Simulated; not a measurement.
# GaN: Zn on a Ga site

Theory: DFT PBE, scalar-relativistic, plane waves, PAW. Run with 420 eV cutoff, 3×3×3 k-mesh, Gaussian smearing of 0.01 eV, collinear spin in charge 0 alone.

Host crystal, relaxed:

```
Ga N
1.0
     3.21837    0.00000    0.00000
    -1.60919    2.78719    0.00000
     0.00000    0.00000    5.24317
Ga N
2 2
Direct
  0.66667 0.33333 0.49913
  0.33333 0.66667 0.99913
  0.66667 0.33333 0.87587
  0.33333 0.66667 0.37587
```

Supercell of 36 atoms, rows in host cell vectors: -1 -2 -1; -1 1 -1; 2 1 -1. Atoms relax at the host's cell from a start displaced at random by 0.06 Å near the defect, so other minima may exist. The cell is small, so energies carry finite-size errors of tenths of an eV. The host's Kohn–Sham gap is 1.71 eV. Atoms are taken from and returned to the elements' standard states. Charged cells are corrected for image charges with the computed static dielectric tensor (mean 10.9) and aligned with the host's potential at far atoms (alignment terms reach 0.05 eV). No band-filling term is added, and the Fermi level counts from the host's valence band top.

Defect: Zn on a Ga site at (0.667, 0.333, 0.499) of the host cell.

**Question.** What is the formation energy of the neutral defect?

**Answer.** 2.34 eV.

**Question.** Does the neutral defect carry a moment, and how do its surroundings relax?

**Answer.** It changes the cell's moment by 0.33 μB (a fraction, from partly filled bands). The nearest neighbours before are 3 N at 1.97 Å, 1 N at 1.98 Å; after relaxation the atoms near the site are 1 N at 2.02 Å, 3 N at 2.03 Å; the largest move is 0.06 Å.

**Question.** Charges 0, -1 were computed. Which is stable where in the gap?

**Answer.** Among the charges computed the stable one is 0 at the valence band top, changing to -1 at 0.25 eV. In charge 0 the cell has partly filled bands: a level of the defect may be part filled, the carrier may sit in the host's bands, or levels may cross between the k points, so transitions that involve it are doubtful. Levels between neighbouring charges: (0/-1) 0.25 eV.

Cost: 3 runs of about 66 core-minutes in all, on AMD EPYC (Zen 3) (shared hosts).